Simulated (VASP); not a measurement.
The system is ZrTi.

```
Zr Ti
1.0
     3.11193    0.00000    0.00000
     0.00000    3.11193    0.00000
     0.00000    0.00000    4.19777
Zr Ti
1 1
Cartesian
  1.5560 1.5560 2.0989
  0.0000 0.0000 0.0000
```

The cell comes from a database or a generator and needn't be the stable form of this composition.

```yaml
Program: VASP 6.6.1
Task: relaxation of cell and atoms
Functional: LAK
Potentials_or_basis: VASP PAW PBE potentials, release 64 (Zr_sv, Ti_sv)
Cutoff: 600 eV
k_mesh: 9 × 9 × 6
Occupations: methfessel-paxton, width 0.1 eV
Spin: no spin polarisation
```

At the start: pressure 6.2 GPa; volume 20.33 Å³/atom.

Problem. Where does the relaxation end?

Solution. Over 10 steps the energy falls by 22.1 meV/atom and the volume is 21.59 Å³/atom (+6.2 %); space group P4/mmm (No. 123, to 0.05 Å).

The path:
| step | energy change (eV) | largest force (eV/Å) | pressure (GPa) | volume (Å³) |
| --- | --- | --- | --- | --- |
| 1 | 0.0000 | 0.0000 | 6.18 | 40.65 |
| 2 | -0.0081 | 0.0000 | -4.56 | 45.44 |
| 3 | -0.0440 | 0.0000 | 0.25 | 43.07 |
| 4 | -0.0439 | 0.0000 | -0.01 | 43.18 |
| 5 | -0.0440 | 0.0000 | 0.10 | 43.13 |
| 6 | -0.0441 | 0.0000 | 0.10 | 43.13 |
| 7 | -0.0442 | 0.0000 | 0.10 | 43.14 |
| 8 | -0.0442 | 0.0000 | 0.09 | 43.14 |
| 9 | -0.0440 | 0.0000 | -0.18 | 43.27 |
| 10 | -0.0442 | 0.0000 | 0.00 | 43.18 |

Final structure:
```
Zr Ti
1.0
     3.16373    0.00000    0.00000
     0.00000    3.16373    0.00000
     0.00000    0.00000    4.31420
Zr Ti
1 1
Direct
  0.50000 0.50000 0.50000
  0.00000 0.00000 0.00000
```

Caveat: the PAW data sets were made with another functional, which shifts forces and pressure a little.

Run time: the LAK cell relaxation behind this (2 atoms in its input) took 18 min (wall time) on one MPI rank of Intel Xeon 6975P-C (Granite Rapids). Launch command: `mpirun -np 1 vasp_std > vasp.out`. The host was shared, so the time is rough.
